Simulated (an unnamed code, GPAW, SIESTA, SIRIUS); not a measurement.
## Zr2CN: 4 runs at one level of theory

```xyz
4
Lattice="1.6450 0.9497 5.3726 -1.6450 0.9497 5.3726 0.0000 -1.8995 5.3726" Properties=species:S:1:pos:R:3 pbc="T T T"
Zr    0.0000    0.0000    4.0445
Zr    0.0000    0.0000   12.0734
N     0.0000    0.0000    8.0589
C     0.0000    0.0000    0.0000
```

The cell comes from a database or a generator and needn't be the stable form of this composition.

Alike in all runs: task single point; functional PBEsol; k mesh 9 × 9 × 9; occupations fermi-dirac, width 0.05 eV; no spin polarisation; no spin-orbit coupling. Pressure is positive in compression and, in plane waves, holds the error of the finite cutoff.

```tsv
program and potentials	plane-wave cutoff (eV)	notes	pressure (GPa)	largest force (eV/Å)
SIESTA, files PseudoDojo sr-pbesol-0.4.1-standard, DZP (energy shift 0.003 Ry; two zetas on semicore shells)	-	atomic basis	-2.79	0.011
unnamed code, all-electron LAPW, scalar-relativistic	-	-	?	?
SIRIUS, all-electron FP-LAPW, apw+lo standard	-	-	-	0.096
GPAW, PAW data sets generated for this functional	800	-	-7.20	0.099
```

Q: Estimate from the other rows what the run with the unnamed code, all-electron LAPW, scalar-relativistic gave.

A: Pressure -5.85 GPa; largest force 0.088 eV/Å. The other rows, which needn't bracket it: pressure -7.20 to -2.79; largest force 0.011 to 0.099.

Wall times with 4 atoms in the input: PBEsol single point in the unnamed code, 30 s on 2 threads, on Arm Neoverse V1 or Arm Neoverse V2. The hosts were shared with other jobs. The unnamed code was a development build.
